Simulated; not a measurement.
ZnSe with sulfur replacing Se: Gradients around a point defect

Defect: sulfur replacing Se, neutral cell, 54 atoms; a supercell of ZnSe (zinc blende type, F-43m) built from an entry of the Crystallography Open Database (COD), with the ions relaxed around the defect (PBE).

```
CELL_PARAMETERS angstrom
0.00000 8.50140 8.50140
8.50140 0.00000 8.50140
8.50140 8.50140 0.00000
ATOMIC_POSITIONS crystal
Zn 0.00301 0.00301 0.00301
Zn 0.00301 0.00301 0.32432
Zn 0.00024 0.00024 0.66643
Zn 0.00301 0.32432 0.00301
Zn 0.00021 0.33314 0.33314
Zn 0.00021 0.33314 0.66683
Zn 0.00024 0.66643 0.00024
Zn 0.00021 0.66683 0.33314
Zn 0.00024 0.66643 0.66643
Zn 0.32432 0.00301 0.00301
Zn 0.33314 0.00021 0.33314
Zn 0.33314 0.00021 0.66683
Zn 0.33314 0.33314 0.00021
Zn 0.33333 0.33333 0.33333
Zn 0.33314 0.33314 0.66683
Zn 0.33314 0.66683 0.00021
Zn 0.33314 0.66683 0.33314
Zn 0.33336 0.66666 0.66666
Zn 0.66643 0.00024 0.00024
Zn 0.66683 0.00021 0.33314
Zn 0.66643 0.00024 0.66643
Zn 0.66683 0.33314 0.00021
Zn 0.66683 0.33314 0.33314
Zn 0.66666 0.33336 0.66666
Zn 0.66643 0.66643 0.00024
Zn 0.66666 0.66666 0.33336
Zn 0.66666 0.66666 0.66666
S 0.08333 0.08333 0.08333
Se 0.08304 0.08304 0.41540
Se 0.08304 0.08304 0.75186
Se 0.08304 0.41540 0.08304
Se 0.08331 0.41668 0.41668
Se 0.08304 0.41540 0.75186
Se 0.08304 0.75186 0.08304
Se 0.08304 0.75186 0.41540
Se 0.08344 0.74996 0.74996
Se 0.41540 0.08304 0.08304
Se 0.41668 0.08331 0.41668
Se 0.41540 0.08304 0.75186
Se 0.41668 0.41668 0.08331
Se 0.41668 0.41668 0.41668
Se 0.41659 0.41659 0.75007
Se 0.41540 0.75186 0.08304
Se 0.41659 0.75007 0.41659
Se 0.41659 0.75007 0.75007
Se 0.75186 0.08304 0.08304
Se 0.75186 0.08304 0.41540
Se 0.74996 0.08344 0.74996
Se 0.75186 0.41540 0.08304
Se 0.75007 0.41659 0.41659
Se 0.75007 0.41659 0.75007
Se 0.74996 0.74996 0.08344
Se 0.75007 0.75007 0.41659
Se 0.74996 0.74996 0.74996
```

Atoms are numbered from 1 in the order listed; like atoms form one site, named after its first atom.

The defect sits at fractional position (0.0833, 0.0833, 0.0833).

Computed with an electronic-structure code: DFT, PBE, plane waves and PAW (field gradients read without the response of the frozen cores, which leaves them typically 4 to 6 % off), scalar-relativistic, 420 eV cutoff, Γ-centred 3×3×3 k-points, Fermi–Dirac smearing 0.01 eV.

Conventions: |V_zz| ≥ |V_yy| ≥ |V_xx|, η = (V_xx − V_yy)/V_zz, C_Q = eQV_zz/h.

Moments used: Q(33S) = -69.40 mb; Q(67Zn) = 122.0 mb. A dash for C_Q marks nuclei without such a moment.

Task: What gradients do the nuclei at and around the defect feel?

Result: The run is not spin-polarised.

```
site  atoms alike  distance (Å)  to the next image (Å)  V_zz (10²¹ V/m²)     η  C_Q (MHz)
   S            1          0.00                  12.02              0.00     –          0
 Zn1            4          2.37                  10.18             -0.56  0.00      -1.64
Se29           12          3.99                   8.03              1.31  0.46          –
 Zn5           12          4.70                   8.38            -0.079  0.23     -0.232
Se42            6          5.67                   8.96             0.010  0.58          –
 Zn3            6          6.18                   6.18             -0.20  0.58     -0.596
Se32            4          6.94                   6.94             -0.15  0.00          –
Se36            4          6.94                   6.94             -0.21  0.00          –
Zn14            1          7.36                   7.36              0.00     –          0
Zn18            4          7.36                   7.36            -0.013  0.00     -0.039
```

In the pure host every site is cubic and has no gradient, so all of these come from the defect and its images; values under about 0.05 can also be noise of the relaxation.

The impurity has 4 Zn at 2.37 Å.

The defect repeats with the cell of 54 atoms, so it feels its images. Zn3, Se32, Se36, Zn14 and Zn18 lie about as near to a second image as to the first, so V_zz and η there (zeros too) aren't those beside a lone defect. The relaxation keeps the site symmetry -43m of the start, so the impurity can't leave its site; a start off the site could end lower.

The relaxation (4 steps) took 3 min of wall time (11 min of CPU time) and 5.5 GiB at its peak, on 4 threads of Intel Xeon 6975P-C (Granite Rapids) (x86_64; 16 cores open to the job, memory cap 8.0 GiB, no GPU), a shared host with a load of 0.6 a core.
